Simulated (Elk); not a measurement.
Set up this calculation in Elk 11.2.3 (patched build), as the native input.

```yaml
Task: electrostatic potential
Functional: LDA
Potentials_or_basis: APW+lo
rgkmax: 8
k_mesh: 9 × 9 × 1
Occupations: fermi-dirac, width 0.05 eV
Spin: no spin polarisation
tasks: "[0, 43, 33, 53]"
Muffin-tin_radii: Ag 2.55, Pd 2.55 bohr
gmaxvr: 14
lmaxapw: 9
lmaxo: 8
nrmtscf: 1.5
nempty: 8
epspot: 1e-06
epsengy: 1e-05
maxscl: 120
tshift: no
```

Slab: AgPd, a slab with vacuum.

```xyz
6
Lattice="2.8239 0.0000 0.0000 -1.4119 2.4456 0.0000 0.0000 0.0000 26.5859" Properties=species:S:1:pos:R:3 pbc="T T T"
Pd    0.0000    1.6304    7.5000
Ag    1.4119    0.8152    9.8172
Pd    0.0000    0.0000   12.1344
Ag    0.0000    1.6304   14.4515
Pd    1.4119    0.8152   16.7687
Ag    0.0000    0.0000   19.0859
```

The cell isn't the ideal one: the (0 0 1) slab of AgPd, cut from the database cell, not relaxed.

One way to write it, as run:

elk.in

```
tasks
  0
  43
  33
  53

xctype
  3

rgkmax
  8.0

gmaxvr
  14.0

lmaxapw
  9

lmaxo
  8

nrmtscf
  1.5

nempty
  8

epspot
  1e-06

epsengy
  1e-05

maxscl
  120

stype
  3

swidth
  0.001837466

plot3d
  0 0 0
  1 0 0
  0 1 0
  0 0 1
  11 11 95

tshift
  .false.

sppath
  './'

avec
  5.33637045260 0.00000000000 0.00000000000
  -2.66818522620 4.62143237590 0.00000000000
  0.00000000000 0.00000000000 50.24004773634

atoms
  2
  'Pd.in'
  3
  0.3333333333 0.6666666667 0.2821045475   0.000 0.000 0.000
  0.0000000000 0.0000000000 0.4564209095   0.000 0.000 0.000
  0.6666666667 0.3333333334 0.6307372715   0.000 0.000 0.000
  'Ag.in'
  3
  0.6666666667 0.3333333333 0.3692627285   0.000 0.000 0.000
  0.3333333334 0.6666666667 0.5435790905   0.000 0.000 0.000
  0.0000000000 0.0000000000 0.7178954525   0.000 0.000 0.000

ngridk
  9 9 1
```

Pd.in

```
 'Pd'                                       : spsymb
 'palladium'                                : spname
  -46.0000                                  : spzn
   193991.7927                              : spmass
  0.294884E-06    2.5500    40.2224    500    : rminsp, rmt, rmaxsp, nrmt
  14                                        : nstsp
   1   0   1   2.00000  T                   : nsp, lsp, ksp, occsp, spcore
   2   0   1   2.00000  T
   2   1   1   2.00000  T
   2   1   2   4.00000  T
   3   0   1   2.00000  T
   3   1   1   2.00000  T
   3   1   2   4.00000  T
   3   2   2   4.00000  T
   3   2   3   6.00000  T
   4   0   1   2.00000  F
   4   1   1   2.00000  F
   4   1   2   4.00000  F
   4   2   2   4.00000  F
   4   2   3   6.00000  F
   1                                        : apword
    0.1500   0  F                           : apwe0, apwdm, apwve
   0                                        : nlx
   6                                        : nlorb
   0   2                                    : lorbl, lorbord
    0.1500   0  F                           : lorbe0, lorbdm, lorbve
    0.1500   1  F
   1   2                                    : lorbl, lorbord
    0.1500   0  F                           : lorbe0, lorbdm, lorbve
    0.1500   1  F
   2   2                                    : lorbl, lorbord
    0.1500   0  F                           : lorbe0, lorbdm, lorbve
    0.1500   1  F
   0   2                                    : lorbl, lorbord
    0.1500   0  F                           : lorbe0, lorbdm, lorbve
   -3.1379   0  T
   1   2                                    : lorbl, lorbord
    0.1500   0  F                           : lorbe0, lorbdm, lorbve
   -1.8352   0  T
   2   2                                    : lorbl, lorbord
    0.1500   0  F                           : lorbe0, lorbdm, lorbve
   -0.1522   0  T
```

Ag.in

```
 'Ag'                                       : spsymb
 'silver'                                   : spname
  -47.0000                                  : spzn
   196631.6998                              : spmass
  0.291730E-06    2.5500    45.2731    600    : rminsp, rmt, rmaxsp, nrmt
  15                                        : nstsp
   1   0   1   2.00000  T                   : nsp, lsp, ksp, occsp, spcore
   2   0   1   2.00000  T
   2   1   1   2.00000  T
   2   1   2   4.00000  T
   3   0   1   2.00000  T
   3   1   1   2.00000  T
   3   1   2   4.00000  T
   3   2   2   4.00000  T
   3   2   3   6.00000  T
   4   0   1   2.00000  F
   4   1   1   2.00000  F
   4   1   2   4.00000  F
   4   2   2   4.00000  F
   4   2   3   6.00000  F
   5   0   1   1.00000  F
   1                                        : apword
    0.1500   0  F                           : apwe0, apwdm, apwve
   0                                        : nlx
   6                                        : nlorb
   0   2                                    : lorbl, lorbord
    0.1500   0  F                           : lorbe0, lorbdm, lorbve
    0.1500   1  F
   1   2                                    : lorbl, lorbord
    0.1500   0  F                           : lorbe0, lorbdm, lorbve
    0.1500   1  F
   2   2                                    : lorbl, lorbord
    0.1500   0  F                           : lorbe0, lorbdm, lorbve
    0.1500   1  F
   0   2                                    : lorbl, lorbord
    0.1500   0  F                           : lorbe0, lorbdm, lorbve
   -3.4920   0  T
   1   2                                    : lorbl, lorbord
    0.1500   0  F                           : lorbe0, lorbdm, lorbve
   -2.0961   0  T
   2   2                                    : lorbl, lorbord
    0.1500   0  F                           : lorbe0, lorbdm, lorbve
   -0.2735   0  T
```

Potentials or basis: APW+lo.

Run with:

```console
$ OMP_NUM_THREADS=8 elk
```

It gave:

- Band gap on the k mesh: none (metal or under the smearing width)
- Work function: 5.45 eV
- Density of states at the Fermi level: 2.74 states/eV per cell

Caveat: levels beside a vacuum are less certain in this program.

It took 3 min on 8 threads of Arm Neoverse V2, with other jobs on the host, peak memory 0.6 GiB.
